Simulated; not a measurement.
Runs of the program on BW. It takes space group Cmcm (No. 63, orthorhombic). The conventional cell has a = 3.162 Å, b = 8.482 Å, c = 3.095 Å, α = 90.00°, β = 90.00°, γ = 90.00°. W (site symmetry m2m) has 7 B at 2.32 to 2.50 Å as nearest neighbours. B (site symmetry m2m) has 2 B at 1.86 Å as nearest neighbours. The cell comes from a database or a generator and needn't be the stable form of this composition.

```csv
task,level,cell,k mesh,cutoff (eV),points for each segment of the path,mesh quality,gap on the mesh (eV),pressure (GPa),largest force (eV/Å)
single point,r2SCANh,as given,5 × 5 × 5,500,-,coarse,none,-,0.08
band structure,BLYP,as given,9 × 9 × 9,420,14,not flagged,none,14.6,(a)
phonons,PBEsol,as given,7 × 7 × 7,420,-,not flagged,none,-,-
density of states,PBEsol,as given,8 × 8 × 8,420,-,not flagged,none,-3.9,(b)
relaxation of cell and atoms,PBEsol,relaxed,9 × 9 × 9,420,-,not flagged,none,0.0,-
```

Alike in all rows: potentials or basis built-in PAW; no spin polarisation; smearing fermi-dirac 0.05 eV.

Task: Fill in the values left out.

Result: (a) 0.13; (b) 0.03.

Caveats: some runs use coarse meshes; the PAW data sets come from PBE, with cores solved anew for the run's functional, which leaves a small shift of forces and pressure; the potentials were made for another functional, which shifts forces and pressure (some runs); the plane-wave basis is chosen anew once the cell has moved, so the energies of steps on either side of that aren't comparable (some runs).

A k mesh can miss the band edges, and the runs leave out spin-orbit coupling on W.

A gap of «none» marks a metal or a gap under the smearing width.

Not every run made on this cell is shown here.

Timing: 5 timed runs behind this took 6.7 to 58 s of wall time each (median 24 s), on 1 to 2 threads of various Arm Neoverse and Intel Xeon processors. Of these: BLYP band structure (4 atoms), 7.5 s on one thread; PBEsol phonon run, 24 s on one thread; PBEsol cell relaxation (4 atoms), 28 s on one thread; r2SCANh single point (4 atoms), 58 s on 2 threads. Each time covers all that its run computed. The hosts were shared with other jobs. The program was a development build.
